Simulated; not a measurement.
**NMR crystallography of SO3 with hydrogen replacing O: given against relaxed positions**

Start: a supercell of SO3 (space group P2_1/c) built from a structure deposited in the COD, with all atoms left at the host's positions.

```xyz
64
Lattice="12.4000 0.0000 0.0000 0.0000 8.1200 0.0000 -3.1582 0.0000 8.7579" Properties=species:S:1:pos:R:3 pbc="T T T"
S     0.1317    0.1015    2.5748
S     0.1317    4.1615    2.5748
S     6.3317    0.1015    2.5748
S     6.3317    4.1615    2.5748
S     4.4892    2.1315    1.8041
S     4.4892    6.1915    1.8041
S    10.6892    2.1315    1.8041
S    10.6892    6.1915    1.8041
S     2.9101    3.9585    6.1831
S     2.9101    8.0185    6.1831
S     9.1101    3.9585    6.1831
S     9.1101    8.0185    6.1831
S    -1.4474    1.9285    6.9538
S    -1.4474    5.9885    6.9538
S     4.7526    1.9285    6.9538
S     4.7526    5.9885    6.9538
O    -0.5275    1.1165    1.4801
O    -0.5275    5.1765    1.4801
O     5.6725    1.1165    1.4801
O     5.6725    5.1765    1.4801
O     5.1484    3.1465    2.8989
O     5.1484    7.2065    2.8989
O    11.3484    3.1465    2.8989
O    11.3484    7.2065    2.8989
O     3.5693    2.9435    7.2779
O     3.5693    7.0035    7.2779
O     9.7693    2.9435    7.2779
O     9.7693    7.0035    7.2779
O    -2.1067    0.9135    5.8591
O    -2.1067    4.9735    5.8591
O     4.0933    0.9135    5.8591
O     4.0933    4.9735    5.8591
H     0.3128    0.8120    3.7747
O     0.3128    4.8720    3.7747
O     6.5128    0.8120    3.7747
O     6.5128    4.8720    3.7747
O     4.3081    2.8420    0.6043
O     4.3081    6.9020    0.6043
O    10.5081    2.8420    0.6043
O    10.5081    6.9020    0.6043
O     2.7290    3.2480    4.9833
O     2.7290    7.3080    4.9833
O     8.9290    3.2480    4.9833
O     8.9290    7.3080    4.9833
O    -1.2663    1.2180    8.1536
O    -1.2663    5.2780    8.1536
O     4.9337    1.2180    8.1536
O     4.9337    5.2780    8.1536
O     1.0884    3.4510    1.8129
O     1.0884    7.5110    1.8129
O     7.2884    3.4510    1.8129
O     7.2884    7.5110    1.8129
O     3.5324    1.4210    2.5661
O     3.5324    5.4810    2.5661
O     9.7324    1.4210    2.5661
O     9.7324    5.4810    2.5661
O     1.9533    0.6090    6.9451
O     1.9533    4.6690    6.9451
O     8.1533    0.6090    6.9451
O     8.1533    4.6690    6.9451
O    -0.4907    2.6390    6.1919
O    -0.4907    6.6990    6.1919
O     5.7093    2.6390    6.1919
O     5.7093    6.6990    6.1919
```

Atoms are numbered from 1 in the order listed; like atoms form one site, named after its first atom.

The numbers come from a DFT calculation (PBE, plane waves and PAW, scalar-relativistic, 420 eV cutoff, Γ-centred 2×3×2 k-points, Fermi–Dirac smearing 0.01 eV, cell charge +1).

The largest force at the start is 3.3 eV/Å. Relaxing the ions at fixed cell moves them by 0.524 Å at most (atom 33, H) and 0.157 Å rms.

```csv
site,atom,moved (Å),first shell before,first shell after,V_zz before (10²¹ V/m²),η before
S1,1,0.257,"1 H at 1.41 Å, 3 O at 1.41–1.63 Å","1 H at 1.37 Å, 3 O at 1.42–1.56 Å",-10.43,0.61
S2,2,0.119,4 O at 1.41–1.63 Å,4 O at 1.42–1.69 Å,-10.71,0.43
O17,17,0.294,"2 S at 1.59–1.63 Å, angle 124°","2 S at 1.56–1.78 Å, angle 128°",16.69,0.75
O24,24,0.217,"2 S at 1.59–1.63 Å, angle 124°","2 S at 1.56–1.79 Å, angle 121°",18.06,0.45
H,33,0.524,1 S at 1.41 Å,1 S at 1.37 Å,1.28,0.02
O40,40,0.183,1 S at 1.41 Å,1 S at 1.42 Å,11.15,0.05
O42,42,0.390,1 S at 1.41 Å,1 S at 1.43 Å,10.69,0.05
O50,50,0.281,1 S at 1.41 Å,1 S at 1.42 Å,12.69,0.11
O55,55,0.096,1 S at 1.41 Å,1 S at 1.42 Å,11.28,0.12
O56,56,0.242,1 S at 1.41 Å,1 S at 1.41 Å,11.48,0.24
```

(1) What are V_zz and η after the relaxation?

## Answers

(1) 

| site | atom | V_zz after | η after | change of V_zz |
| --- | --- | --- | --- | --- |
| S1 | 1 | -8.58 | 0.79 | +1.85 |
| S2 | 2 | -10.34 | 0.32 | +0.37 |
| O17 | 17 | 16.58 | 0.57 | -0.11 |
| O24 | 24 | 15.31 | 0.79 | -2.75 |
| H | 33 | 1.60 | 0.03 | +0.32 |
| O40 | 40 | 11.76 | 0.26 | +0.61 |
| O42 | 42 | 12.06 | 0.10 | +1.37 |
| O50 | 50 | 11.29 | 0.13 | -1.40 |
| O55 | 55 | 11.67 | 0.26 | +0.39 |
| O56 | 56 | 11.44 | 0.32 | -0.04 |

The largest change of V_zz is on O24, from 18.06 to 15.31. The whole tensor moves most on O50, by 6.98 along its most changed direction. In per cent, |V_zz| changes by -18 to -3 on S, -15 to +13 on O, +25 on H (all sites that start above 0.5). Where |V_zz| stays above 0.1 and the axes keep their order, η moves most on O24, from 0.45 to 0.79. On O55 V_xx and V_yy change places (or their axes turn by over 50°), so the two values of η hide a larger change. The table leaves out 54 of the 64 sites, with |V_zz| up to 17.39; their tensors move by 3.09 at most along any direction. The statements above cover all sites. The bond to hydrogen gets shorter (H–S from 1.41 to 1.37 Å), and the gradient at hydrogen rises steeply with it. The host's own positions weren't relaxed first, so part of the change far from the defect can be the host's relaxation.

The defect repeats with the cell of 64 atoms, so it feels its images: sites between two images don't show the values beside a lone defect, and zeros or small values of η there can come from the images' arrangement. O and S carry a gradient in the pure host already, so the values there aren't the defect's effect alone. A uniform background compensates the cell's charge.
Before: Forces reach 1.2 eV/Å even beyond 5.5 Å from the defect, so the host's positions may themselves be off equilibrium. The cell keeps the host's lattice, where the PBE pressure is 7 GPa (in a charged cell this depends on the convention for the mean potential). The neighbours have not yet relaxed around the defect (largest force 3.3 eV/Å), so the values at and beside it are those of a strained start, not of the defect in a real crystal.

Time and hardware: of two timed runs behind this (inputs of 64 atoms), the shorter took 2 min of wall time and the longer 15 min, on 4 threads of Arm Neoverse V1. Launch command: `dft run input.yaml --threads 4 --pin off --max-ram 8192MiB --backend cpu --events-out ev --progress --plain --runs-dir out`. The machines were shared with other jobs. The program was a development build.
